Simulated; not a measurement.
YCo$_{2}$: energy against total moment

Method: DFT PBE, scalar-relativistic, plane waves, PAW.

```
CELL_PARAMETERS angstrom
0.00000 3.60750 3.60750
3.60750 0.00000 3.60750
3.60750 3.60750 0.00000
ATOMIC_POSITIONS crystal
Y 0.50000 0.50000 0.50000
Y 0.75000 0.75000 0.75000
Co 0.12500 0.12500 0.12500
Co 0.62500 0.12500 0.12500
Co 0.12500 0.12500 0.62500
Co 0.12500 0.62500 0.12500
```

```json
{"plane-wave cutoff": "420 eV", "Γ-centred k-mesh": "8×8×8", "occupation rule": "Gaussian smearing, 0.1 eV"}
```

The total moment of the cell is held at each value, at fixed atoms.

Site moments are spin moments in atom-centred spheres that scale with the neighbour distance.

```tsv
held moment (μB/cell)	E above lowest (meV/atom)	P (GPa)	site moments (μB)
0.00	37.1	-5.3	none over 0.05
2.00	22.0	-4.1	Y -0.14 (×2), Co +0.68 (×4)
4.00	0.0	-1.5	Y -0.19 (×2), Co +1.24 (×4)
6.00	?	?	?
8.00	226.0	5.1	Y +0.07 (×2), Co +1.89 (×4)
10.00	459.5	8.5	Y +0.27 (×2), Co +2.14 (×4)
12.00	?	?	?
14.00	1233.8	18.5	Y +0.77 (×2), Co +2.52 (×4)
16.00	?	?	?
```

(1) Fill in the withheld rows.

Results:

(1) The withheld rows:

```json
{"held moment (μB/cell)": "6.00", "E above lowest (meV/atom)": "75.3", "P (GPa)": "1.7", "site moments (μB)": "Y -0.08 (×2), Co +1.58 (×4)"}
{"held moment (μB/cell)": "12.00", "E above lowest (meV/atom)": "809.4", "P (GPa)": "13.0", "site moments (μB)": "Y +0.52 (×2), Co +2.33 (×4)"}
{"held moment (μB/cell)": "16.00", "E above lowest (meV/atom)": "1765.1", "P (GPa)": "24.1", "site moments (μB)": "Y +0.99 (×2), Co +2.72 (×4)"}
```

Cost: 9 runs of about 2.8 core-minutes in all, on Arm Neoverse V2 (shared hosts).